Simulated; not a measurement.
Write the native input for the program that does the following.

```yaml
Task: ladder of functionals
Functional: PBEsol
Dispersion: D4
Potentials_or_basis: built-in PAW
Cutoff: "420 eV (not typed: the program's choice for these potentials)"
k_mesh: 8 × 8 × 5
Occupations: gaussian, width 0.01 eV
Spin: spin-orbit coupling, no magnetisation
```

Crystal: SnS2 (Berndtite-2T).

```
CELL_PARAMETERS angstrom
3.63900 0.00000 0.00000
-1.81950 3.15147 0.00000
0.00000 0.00000 5.86800
ATOMIC_POSITIONS crystal
Sn 0.00000 0.00000 0.00000
S 0.66667 0.33333 0.75000
S 0.33333 0.66667 0.25000
```

These files were run (other wordings do the same):

input.yaml

```yaml
crystal:
  lattice:
    - [3.639, 0.0, 0.0]
    - [-1.8195, 3.1514664444, 0.0]
    - [0.0, 0.0, 5.868]
  atoms:
    - { symbol: Sn, position: [0.0, 0.0, 0.0] }
    - { symbol: S, position: [0.6666666667, 0.3333333333, 0.75] }
    - { symbol: S, position: [0.3333333333, 0.6666666667, 0.25] }
hamiltonian:
  xc: pbesol
  pseudopotentials: { kind: paw_fr }
  dispersion: d4
magnetization:
  noncollinear: true
  spin_orbit: true
kpoints:
  mp_grid: { grid: [8, 8, 5] }
scf:
  occupations: { method: gaussian, width: 0.01 }
output:
  forces: true
  stress: true
  eigenvalues: true
  xc_energy_on_converged_density: [lda, pbe, rpbe, revpbe, blyp]
```

Potentials or basis: built-in PAW.

The run is started by

```console
$ dft run input.yaml --threads 2 --pin off --max-ram 5120MiB --backend cpu --events-out ev --progress --plain --runs-dir out
```

It gave:

```json
{
  "Pressure": "-0.3 GPa",
  "Largest force": "0.103 eV/Å",
  "Band gap on the k mesh": "1.37 eV, indirect (least direct gap 1.86 eV)"
}
```

Caveat: odd divisions of the mesh miss points on the zone boundary, where band edges often lie, so the gap on the mesh can be too wide; the PAW data sets come from PBE, with cores solved anew for the run's functional, which leaves a small shift of forces and pressure.

Run time: 2.5 s on 2 threads of AMD EPYC 9R45 96-Core Processor (Zen 5) (shared host), peak memory 0.59 GiB.
